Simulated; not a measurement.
**SiO2 (I-42d): Pb in place of Si**

Aim: put Pb in place of Si into a supercell of SiO2 (I-42d) with 24 atoms, relax the atoms and find what it costs and how the neighbours respond.

All numbers below are computed with an electronic-structure code (DFT PBE, scalar-relativistic, plane waves, PAW).

3 further runs of the same task are left out: 3 set aside as unsound or not needed.

### 1 The structure to begin with

The cell holds 24 atoms (O16PbSi7): a = 7.108 Å, b = 7.108 Å, c = 7.372 Å, α = 90.00°, β = 90.00°, γ = 90.00°.

The coordinates of this cell stand in the input of its own run.

The host was relaxed before at PBE: a = 5.026 Å, b = 5.026 Å, c = 7.372 Å, α = 90.00°, β = 90.00°, γ = 90.00° (conventional cell), 15.520 Å³/atom.

Places, in fractions of the supercell: Pb in place of Si at (0.500, 0.500, 0.000). The start keeps the symmetry of the ideal site.

Earlier runs gave the host's free energy in this supercell, -14192.836 eV, its gap, 5.74 eV.

### 2 Charge 0, atoms relaxed

input.yaml

```yaml
crystal:
  lattice:
    - [5.0262972877, -5.0262972877, 0.0]
    - [-5.0262972877, -5.0262972877, 0.0]
    - [0.0, 0.0, -7.3717413094]
  atoms:
    - { symbol: Pb, position: [0.5, 0.5, 0.0] }
    - { symbol: Si, position: [0.0, 0.5, 0.5] }
    - { symbol: Si, position: [0.0, 1.0, 1.0] }
    - { symbol: Si, position: [0.5, 1.0, 0.5] }
    - { symbol: Si, position: [0.75, 0.25, 0.25] }
    - { symbol: Si, position: [0.25, 0.25, 0.75] }
    - { symbol: Si, position: [0.25, 0.75, 0.25] }
    - { symbol: Si, position: [0.75, 0.75, 0.75] }
    - { symbol: O, position: [0.9212393059, 0.3287606941, 0.375] }
    - { symbol: O, position: [0.4212393059, 0.3287606941, 0.875] }
    - { symbol: O, position: [0.4212393059, 0.8287606941, 0.375] }
    - { symbol: O, position: [0.9212393059, 0.8287606941, 0.875] }
    - { symbol: O, position: [0.8287606941, 0.0787606941, 0.125] }
    - { symbol: O, position: [0.3287606941, 0.0787606941, 0.625] }
    - { symbol: O, position: [0.3287606941, 0.5787606941, 0.125] }
    - { symbol: O, position: [0.8287606941, 0.5787606941, 0.625] }
    - { symbol: O, position: [0.6712393059, 0.4212393059, 0.125] }
    - { symbol: O, position: [0.1712393059, 0.4212393059, 0.625] }
    - { symbol: O, position: [0.1712393059, 0.9212393059, 0.125] }
    - { symbol: O, position: [0.6712393059, 0.9212393059, 0.625] }
    - { symbol: O, position: [0.5787606941, 0.1712393059, 0.375] }
    - { symbol: O, position: [0.0787606941, 0.1712393059, 0.875] }
    - { symbol: O, position: [0.0787606941, 0.6712393059, 0.375] }
    - { symbol: O, position: [0.5787606941, 0.6712393059, 0.875] }
  host:
    lattice:
      - [-2.5131486438, 2.5131486438, 3.6858706547]
      - [2.5131486438, -2.5131486438, 3.6858706547]
      - [2.5131486438, 2.5131486438, -3.6858706547]
    atoms:
      - { symbol: Si, position: [0.0, 0.0, 0.0] }
      - { symbol: Si, position: [0.75, 0.25, 0.5] }
      - { symbol: O, position: [0.375, 0.2174786118, 0.3424786118] }
      - { symbol: O, position: [0.9674786118, 0.625, 0.8424786118] }
      - { symbol: O, position: [0.7825213882, 0.125, 0.1575213882] }
      - { symbol: O, position: [0.875, 0.0325213882, 0.6575213882] }
basis:
  ecutwfc: 420
  xc_grid: 2
kpoints:
  mp_grid: { grid: [2, 2, 2], shift: [0.5, 0.5, 0.5] }
hamiltonian:
  xc: pbe
scf:
  occupations: { method: gaussian, width: 0.02 }
output:
  forces: true
  stress: false
  eigenvalues: true
  charged_corrections: { defect_position: [0.5, 0.5, 0.0] }
  write_density: true
  write_potential: true
  elf: true
  volumetric_format: npy
relax:
  adjacent_minimum: "off"
  f_tol: 0.03
  max_steps: 40
```

Launch:

```console
$ dft run input.yaml --threads 8 --pin off --max-ram 16384MiB --backend cpu --events-out ev --progress --plain --runs-dir out
```

Log, shortened:

```text
Warning: RAYON_NUM_THREADS=8 ignored (pool sized by the plan → 8); use --threads N
[...]
Pseudopotentials: kind: paw
Pseudopotential: Pb, paw, valence charge 14, recommended cutoff 420 eV (normal), Pb.paw
Pseudopotential: Si, paw, valence charge 4, recommended cutoff 420 eV (normal), Si.paw
Pseudopotential: O, paw, valence charge 6, recommended cutoff 420 eV (normal), O.paw
Functional definition: PBE
[...]
Crystal: 24 atoms, lattice volume = 372.474 Å³
Basis set: ecut = 420 eV, 7285 PW (Γ), exchange–correlation on 96×96×100 points (8 copies of the dense FFT grid, shifted against one another)
Bands: 93, of which v1, the nominal top of the filled ones, is band 69 counted from 1 (68 counted from 0)
Symmetry: 4 space group operations
Space group: P-4 (ITA 81), of the structure as read, at distance tolerance 7.2e-5 Å
k-points: 1 of 8 (time reversal used)
[...]
SCF iter   1: F=—  HF=-25441.332121 eV  |F-HF|=—  |Δ(HF+E_count)|=         —  Δρ=3.14e-3  dr2=6.19e-2  ethr=1.77e-3  ⟨swp⟩=8.0  Hψ=512  notcnv=0  defer=10
[...]
relax step   1: F+E_penalty+E_count = -25441.32470916 eV  Δ(F+E_penalty+E_count) = +0.000e0 eV  max|allowed force component| = 1.964e1 eV/Å  Δτ_max = 0.0000 Å  (6 SCF iters, dr2 threshold 2.25e-5 eV, accepted)
[...]
relax step   3: F+E_penalty+E_count = -25454.72391644 eV  Δ(F+E_penalty+E_count) = -2.068e0 eV  max|allowed force component| = 1.844e0 eV/Å  Δτ_max = 0.1344 Å  (6 SCF iters, dr2 threshold 1.00e-4 eV, accepted)
[...]
relax step   4: F+E_penalty+E_count = -25455.80504793 eV  Δ(F+E_penalty+E_count) = -1.081e0 eV  max|allowed force component| = 6.551e-1 eV/Å  Δτ_max = 0.2000 Å  (6 SCF iters, dr2 threshold 1.00e-4 eV, accepted)
[...]
SCF iter   5: F=—  HF=-25455.997896 eV  |F-HF|=—  |Δ(HF+E_count)|=   2.44e-4  Δρ=1.12e-4  dr2=4.06e-5  ethr=4.07e-7  ⟨swp⟩=2.0  Hψ=123  notcnv=0  defer=20
```

### 3 The log goes on: Pb_Si, charge +0, atoms relaxed at the host's cell

The log, continued:

```text
SCF iter   6: F=-25455.997916 eV  HF=-25455.997921 eV  |F-HF|=4.41e-6  |Δ(HF+E_count)|=   2.47e-5  Δρ=6.64e-5  dr2=1.21e-5  ethr=2.94e-8  ⟨swp⟩=23.0  Hψ=1100  notcnv=0
SCF 5 converged in 6 iterations: F = -25455.997916 eV  dr2 = 1.21e-5
relax step   5: F+E_penalty+E_count = -25455.99791639 eV  Δ(F+E_penalty+E_count) = -1.929e-1 eV  max|allowed force component| = 3.017e-1 eV/Å  Δτ_max = 0.1216 Å  (6 SCF iters, dr2 threshold 5.42e-5 eV, accepted)
SCF iter   1: F=—  HF=-25456.097753 eV  |F-HF|=—  |Δ(HF+E_count)|=         —  Δρ=1.08e-2  dr2=2.34e-1  ethr=1.77e-3  ⟨swp⟩=5.0  Hψ=228  notcnv=0  defer=19
preconditioner: auto → Resta (q_TF=auto, 2.312 Å⁻¹)  ε∞=2.9  [insulator: Δε(μ)=2.940 eV  Ē_g=16.392 eV  σ=0.020 eV  W_gap=1.00  n_scr=80 (ndim 8)  ℏωp=22.6 eV  f_vac=0.235  D(μ)=0.00/eV (n_scr^D=0)  ε∞_Penn≈2.9]
SCF iter   2: F=—  HF=-25456.050750 eV  |F-HF|=—  |Δ(HF+E_count)|=   4.70e-2  Δρ=5.64e-3  dr2=6.68e-2  ethr=1.70e-4  ⟨swp⟩=3.0  Hψ=160  notcnv=0  defer=19
SCF iter   3: F=—  HF=-25456.043656 eV  |F-HF|=—  |Δ(HF+E_count)|=   7.09e-3  Δρ=2.79e-3  dr2=2.04e-2  ethr=4.84e-5  ⟨swp⟩=2.0  Hψ=127  notcnv=0  defer=19
SCF iter   4: F=—  HF=-25456.038806 eV  |F-HF|=—  |Δ(HF+E_count)|=   4.85e-3  Δρ=4.77e-4  dr2=4.18e-4  ethr=1.48e-5  ⟨swp⟩=2.0  Hψ=124  notcnv=0  defer=19
SCF iter   5: F=—  HF=-25456.039264 eV  |F-HF|=—  |Δ(HF+E_count)|=   4.58e-4  Δρ=2.48e-4  dr2=1.62e-4  ethr=3.03e-7  ⟨swp⟩=2.0  Hψ=141  notcnv=0  defer=19
SCF iter   6: F=—  HF=-25456.039232 eV  |F-HF|=—  |Δ(HF+E_count)|=   3.16e-5  Δρ=6.60e-5  dr2=1.26e-5  ethr=1.17e-7  ⟨swp⟩=2.0  Hψ=141  notcnv=0  defer=19
SCF iter   7: F=-25456.039236 eV  HF=-25456.039236 eV  |F-HF|=3.74e-7  |Δ(HF+E_count)|=   3.37e-6  Δρ=2.09e-5  dr2=1.40e-6  ethr=8.33e-9  ⟨swp⟩=21.0  Hψ=964  notcnv=0
SCF 6 converged in 7 iterations: F = -25456.039236 eV  dr2 = 1.40e-6
  Residual-converged pass: ⟨swp⟩=1.0  Hψ=97  notcnv=0  max |occ|·‖R‖ = 6.9e-9 eV (tolerance 1.0e-8 eV)  dr2=1.40e-6  dr2_onsite=4.66e-8  max |Δocc| = 0.0e0
relax step   6: F+E_penalty+E_count = -25456.03923604 eV  Δ(F+E_penalty+E_count) = -4.132e-2 eV  max|allowed force component| = 1.623e-1 eV/Å  Δτ_max = 0.0957 Å  (7 SCF iters, dr2 threshold 1.15e-5 eV, accepted)
SCF iter   1: F=—  HF=-25456.041889 eV  |F-HF|=—  |Δ(HF+E_count)|=         —  Δρ=8.31e-4  dr2=1.75e-3  ethr=1.04e-5  ⟨swp⟩=3.0  Hψ=193  notcnv=0  defer=19
preconditioner: auto → Resta (q_TF=auto, 2.312 Å⁻¹)  ε∞=2.9  [insulator: Δε(μ)=2.885 eV  Ē_g=16.391 eV  σ=0.020 eV  W_gap=1.00  n_scr=80 (ndim 8)  ℏωp=22.6 eV  f_vac=0.234  D(μ)=0.00/eV (n_scr^D=0)  ε∞_Penn≈2.9]
SCF iter   2: F=—  HF=-25456.041719 eV  |F-HF|=—  |Δ(HF+E_count)|=   1.70e-4  Δρ=4.22e-4  dr2=4.84e-4  ethr=1.27e-6  ⟨swp⟩=2.0  Hψ=155  notcnv=0  defer=19
SCF iter   3: F=—  HF=-25456.041630 eV  |F-HF|=—  |Δ(HF+E_count)|=   8.86e-5  Δρ=1.94e-4  dr2=1.07e-4  ethr=3.51e-7  ⟨swp⟩=2.0  Hψ=122  notcnv=0  defer=19
SCF iter   4: F=-25456.041605 eV  HF=-25456.041605 eV  |F-HF|=5.14e-8  |Δ(HF+E_count)|=   2.54e-5  Δρ=4.05e-5  dr2=5.28e-6  ethr=4.05e-9  ⟨swp⟩=19.0  Hψ=963  notcnv=0
SCF 7 converged in 4 iterations: F = -25456.041605 eV  dr2 = 5.28e-6
relax step   7: F+E_penalty+E_count = -25456.04160462 eV  Δ(F+E_penalty+E_count) = -2.369e-3 eV  max|allowed force component| = 1.909e-2 eV/Å  Δτ_max = 0.0080 Å  (4 SCF iters, dr2 threshold 5.59e-6 eV, accepted)
iter 1 solved again at ethr=3.83e-9 eV; its pass at ethr=3.10e-3 eV (dr2=5.29e-6 eV) is discarded
SCF iter   1: F=—  HF=-25456.041407 eV  |F-HF|=—  |Δ(HF+E_count)|=         —  Δρ=4.08e-5  dr2=5.28e-6  ethr=3.83e-9  ⟨swp⟩=1.0  Hψ=222  notcnv=0
preconditioner: auto → Resta (q_TF=auto, 2.312 Å⁻¹)  ε∞=2.9  [insulator: Δε(μ)=2.890 eV  Ē_g=16.390 eV  σ=0.020 eV  W_gap=1.00  n_scr=80 (ndim 8)  ℏωp=22.6 eV  f_vac=0.234  D(μ)=0.00/eV (n_scr^D=0)  ε∞_Penn≈2.9]
SCF iter   2: F=—  HF=-25456.041605 eV  |F-HF|=—  |Δ(HF+E_count)|=   1.98e-4  Δρ=2.04e-5  dr2=1.91e-6  ethr=3.83e-9  ⟨swp⟩=2.0  Hψ=143  notcnv=0
SCF iter   3: F=—  HF=-25456.041606 eV  |F-HF|=—  |Δ(HF+E_count)|=   5.87e-7  Δρ=1.33e-5  dr2=5.83e-7  ethr=1.38e-9  ⟨swp⟩=2.0  Hψ=118  notcnv=0
SCF iter   4: F=-25456.041605 eV  HF=-25456.041605 eV  |F-HF|=5.36e-9  |Δ(HF+E_count)|=   4.25e-8  Δρ=2.59e-6  dr2=2.79e-8  ethr=7.25e-11  ⟨swp⟩=9.0  Hψ=681  notcnv=0
SCF 8 converged in 4 iterations: F = -25456.041605 eV  dr2 = 2.79e-8
relax step   8: F+E_penalty+E_count = -25456.04160548 eV  Δ(F+E_penalty+E_count) = -8.501e-7 eV  max|allowed force component| = 1.942e-2 eV/Å  Δτ_max = 0.0000 Å  (4 SCF iters, accepted)
SCF converged after 4 iterations
Free energy (F): -25456.041605 eV
Harris-Foulkes:  -25456.041605 eV  (|F-HF|=5.36e-9)
Internal energy: -25456.041605 eV  (E = F + TS)
E sigma→0 (E₀):  -25456.041605 eV
Fermi energy:    2.668893 eV
--- Per-component energies (eV) ---
  E_band       = -810.900087
  E_kinetic    = 3448.397026
  E_local      = -10510.542155  (includes V_loc(G=0)·N_el)
  E_nonlocal   = 1290.926246
  E_hartree    = 3944.834259
  E_xc         = -1791.080175
  E_vxc        = -1971.633857  (∫ρ·V_xc dr)
  E_paw        = -16549.621856  (= ΣΔE_a)
  E_vpaw       = -957.753012  (= ΣTr[D̂ρ^β])
  E_aug_tail   = 0.040763  (compensation charges beyond the density's cutoff)
  E_ewald      = -5288.995714
  E_smearing   = -0.000000  (= −TS)
  E_closure    = 0.000000  (closes the sum)
  Σ components = -25456.041605   (vs F -25456.041605, Δ=0.00e0)
--- Forces (eV/Å), atoms counted from 1 ---
  atom   1  Pb    -0.00000000     0.00000000     0.00000000
  atom   2  Si    -0.00000000     0.00000000    -0.01941664
  atom   3  Si     0.00000000     0.00000000     0.00000000
  atom   4  Si     0.00000000     0.00000000     0.01941664
  atom   5  Si     0.00743151    -0.00733167     0.00293644
  atom   6  Si     0.00733167     0.00743151    -0.00293644
  atom   7  Si    -0.00743151     0.00733167     0.00293644
  atom   8  Si    -0.00733167    -0.00743151    -0.00293644
  atom   9  O      0.00397786     0.00640415     0.00741981
  atom  10  O      0.00241851    -0.00460894    -0.00100763
  atom  11  O     -0.00371087    -0.01199370    -0.00856104
  atom  12  O     -0.00142866    -0.00525262    -0.00115580
  atom  13  O      0.00525262    -0.00142866     0.00115580
  atom  14  O     -0.00640415     0.00397786    -0.00741981
  atom  15  O      0.00460894     0.00241851     0.00100763
  atom  16  O      0.01199370    -0.00371087     0.00856104
  atom  17  O     -0.00460894    -0.00241851     0.00100763
  atom  18  O     -0.01199370     0.00371087     0.00856104
  atom  19  O     -0.00525262     0.00142866     0.00115580
  atom  20  O      0.00640415    -0.00397786    -0.00741981
  atom  21  O      0.00371087     0.01199370    -0.00856104
  atom  22  O      0.00142866     0.00525262    -0.00115580
  atom  23  O     -0.00397786    -0.00640415     0.00741981
  atom  24  O     -0.00241851     0.00460894    -0.00100763
  max |Σ_I F_I| component: 2.60e-17 eV/Å
--- Band table (eV) ---
  k-point 0: bands = ["-17.6615", "-17.3522", "-17.3334", "-17.0128", "-16.6702", "-16.6365", "-16.2682", "-16.0094", "-15.9865", "-15.9601", "-15.9471", "-15.9127", "-15.8760", "-15.8424", "-15.8191", "-15.7347", "-13.6724", "-13.6238", "-13.0869", "-13.0511", "-13.0481", "-7.2975", "-6.5530", "-6.4628", "-6.0735", "-5.2461", "-5.0698", "-4.9384", "-4.2866", "-4.0411", "-3.8289", "-3.7790", "-3.7014", "-3.5662", "-2.6495", "-2.5936", "-2.3905", "-1.5784", "-1.4902", "-1.3973", "-1.3149", "-1.2221", "-1.1268", "-1.0011", "-0.8993", "-0.8257", "-0.7562", "-0.6520", "-0.5222", "-0.4486", "-0.3156", "-0.2742", "-0.1647", "-0.0867", "-0.0168", "0.0547", "0.1849", "0.2468", "0.3823", "0.4800", "0.5916", "0.7110", "0.7590", "0.7961", "0.9717", "0.9779", "1.0800", "1.1655", "1.2240", "4.1138", "7.9446", "8.6940", "8.8534", "9.3030", "9.7578", "9.8678", "10.1288", "10.4317", "10.6270", "10.7281", "10.8526", "10.9172", "11.1059", "11.2246", "11.4082", "11.6305", "11.7273", "11.7821", "11.9879", "12.1404", "12.2395", "12.3762", "12.4854"]
--- Relaxed structure (8 steps of the walk, 8 accepted, 0 SCFs on fresh bases) ---
  F+E_penalty+E_count = -25456.04160548 eV   max|allowed force component| = 1.942e-2 eV/Å
  atoms:
    - { symbol: Pb, position: [0.5, 0.5, -4.9331557284047625e-20] }
    - { symbol: Si, position: [0.0, 0.5, 0.5339373616845322] }
    - { symbol: Si, position: [0.0, 1.0, 1.0] }
    - { symbol: Si, position: [0.5, 1.0, 0.4660626383154678] }
    - { symbol: Si, position: [0.7719938588021522, 0.26411376226381345, 0.2653321766067893] }
    - { symbol: Si, position: [0.26411376226381333, 0.22800614119784796, 0.7346678233932107] }
    - { symbol: Si, position: [0.2280061411978479, 0.7358862377361867, 0.2653321766067893] }
    - { symbol: Si, position: [0.7358862377361867, 0.7719938588021521, 0.7346678233932107] }
    - { symbol: O, position: [0.9289808528478865, 0.31713029298215817, 0.4183177056097535] }
    - { symbol: O, position: [0.46357348955021016, 0.26700662582705215, 0.8382998595329914] }
    - { symbol: O, position: [0.42490981175139986, 0.820696470378038, 0.3473600454178609] }
    - { symbol: O, position: [0.8959503395778571, 0.8480389097747251, 0.8720121799531112] }
    - { symbol: O, position: [0.8480389097747253, 0.10404966042214281, 0.12798782004688877] }
    - { symbol: O, position: [0.31713029298215833, 0.07101914715211353, 0.5816822943902465] }
    - { symbol: O, position: [0.2670066258270521, 0.5364265104497901, 0.16170014046700856] }
    - { symbol: O, position: [0.8206964703780382, 0.5750901882486001, 0.6526399545821389] }
    - { symbol: O, position: [0.732993374172948, 0.4635734895502101, 0.16170014046700856] }
    - { symbol: O, position: [0.17930352962196194, 0.42490981175139997, 0.6526399545821389] }
    - { symbol: O, position: [0.15196109022527465, 0.8959503395778574, 0.12798782004688877] }
    - { symbol: O, position: [0.6828697070178419, 0.9289808528478868, 0.5816822943902465] }
    - { symbol: O, position: [0.5750901882486001, 0.1793035296219619, 0.3473600454178609] }
    - { symbol: O, position: [0.10404966042214286, 0.1519610902252747, 0.8720121799531112] }
    - { symbol: O, position: [0.07101914715211355, 0.6828697070178417, 0.4183177056097535] }
    - { symbol: O, position: [0.5364265104497901, 0.732993374172948, 0.8382998595329914] }
```

It took 6.5 s on 8 threads of Intel Xeon 6975P-C (Granite Rapids), shared host; peak memory 0.63 GiB.

Step by step:

```
step  energy from step 1 (eV/cell)  largest force component (eV/Å)
   1                        0.0000                         19.6436
   2                      -11.3312                          3.9751
   3                      -13.3992                          1.8438
   4                      -14.4803                          0.6551
   5                      -14.6732                          0.3017
   6                      -14.7145                          0.1623
   7                      -14.7169                          0.0191
   8                      -14.7169                          0.0194
```

Step 1 is the start. Step 8 solves the same geometry again.

The largest move, 0.60 Å, is shared by several atoms, O10 among them.

Result: free energy -25456.042 eV, gap on the mesh 2.89 eV.

Density in a lattice plane of the grid's cell (edges 7.11 and 7.37 Å, at 0.264 of the third edge), which holds Si and O.

Ten even steps from '0' (0.00 e/Å³) to '9' (6.89 e/Å³):
```
000000000000000000000000
000000000135310000000000
000100000279830000000000
000000001257620000000000
000000000112100000000000
000000000000000000000000
000000000000000000000000
000000000000000000000000
000000000000000000000000
000000000000000000000111
100000000000000000001354
200000000000011100001365
000000000000122210001222
000000000000011110000000
000000000000000000000000
000000000000000000000000
000000000000000000000000
000000000000000000000000
000000000000000000000000
000000000000000000000000
```
Columns run along the first of these edges and rows up along the second, over one cell in 24 and 20 even steps from the bottom left corner. Atoms in the plane (fractional): Si at (0.77, 0.27), O at (0.46, 0.84).

ELF in the same plane.

Values, 12 rows by 12 columns:
```
0.55 0.78 0.67 0.13 0.45 0.81 0.83 0.55 0.04 0.00 0.01 0.04
0.55 0.69 0.61 0.18 0.77 0.64 0.67 0.80 0.20 0.00 0.00 0.12
0.10 0.18 0.21 0.12 0.45 0.80 0.83 0.68 0.12 0.00 0.00 0.01
0.02 0.19 0.50 0.25 0.14 0.23 0.25 0.11 0.01 0.00 0.01 0.01
0.10 0.08 0.27 0.19 0.19 0.08 0.01 0.01 0.01 0.01 0.21 0.36
0.73 0.09 0.03 0.04 0.08 0.03 0.15 0.39 0.13 0.06 0.66 0.83
0.86 0.49 0.01 0.01 0.01 0.13 0.73 0.80 0.56 0.17 0.79 0.72
0.74 0.40 0.01 0.00 0.01 0.40 0.82 0.80 0.75 0.11 0.66 0.79
0.12 0.03 0.00 0.00 0.00 0.16 0.58 0.58 0.37 0.16 0.08 0.22
0.06 0.00 0.00 0.01 0.00 0.01 0.04 0.09 0.19 0.20 0.38 0.30
0.04 0.02 0.01 0.00 0.01 0.03 0.04 0.03 0.08 0.13 0.27 0.25
0.06 0.42 0.33 0.03 0.09 0.32 0.27 0.06 0.01 0.03 0.08 0.04
```
Columns run along the first of these edges and rows up along the second, over one cell in 12 and 12 even steps from the bottom left corner. Atoms in the plane (fractional): Si at (0.77, 0.27), O at (0.46, 0.84).

Both are smooth fields of the valence electrons: close to the nuclei they are not physical.

The highest ELF values outside the cores: 0.88 beside O, off the lines to its neighbours, 0.6 Å from O; 0.86 on the O–Si line, 0.7 Å from O; 0.86 in the shell around O, 0.7 Å from O.

### 4 How the shell moved

| state | neighbours of the first change (round the atom where it ends) | largest move from the ideal sites (Å) | cell moment (μB) | gap on the mesh (eV) |
| --- | --- | --- | --- | --- |
| ideal sites | 4 O at 1.63 Å |  | 0.00 |  |
| charge 0 | 4 O at 2.06 Å | 0.60 | 0.00 | 2.89 |

### 5 Outcome

```
                 quantity    value
formation energy, neutral  7.40 eV
    largest move, neutral   0.60 Å
```

What this shows: With atoms taken from and given to the elements' standard states, the neutral defect costs 7.40 eV; that is one limit of the chemical potentials, and it holds no correction for gases. In the neutral cell the 4 nearest neighbours move out by 0.43 Å on average. A cell of 24 atoms is small: the defect feels its images, and no test of size was made. Spin–orbit coupling is left out.
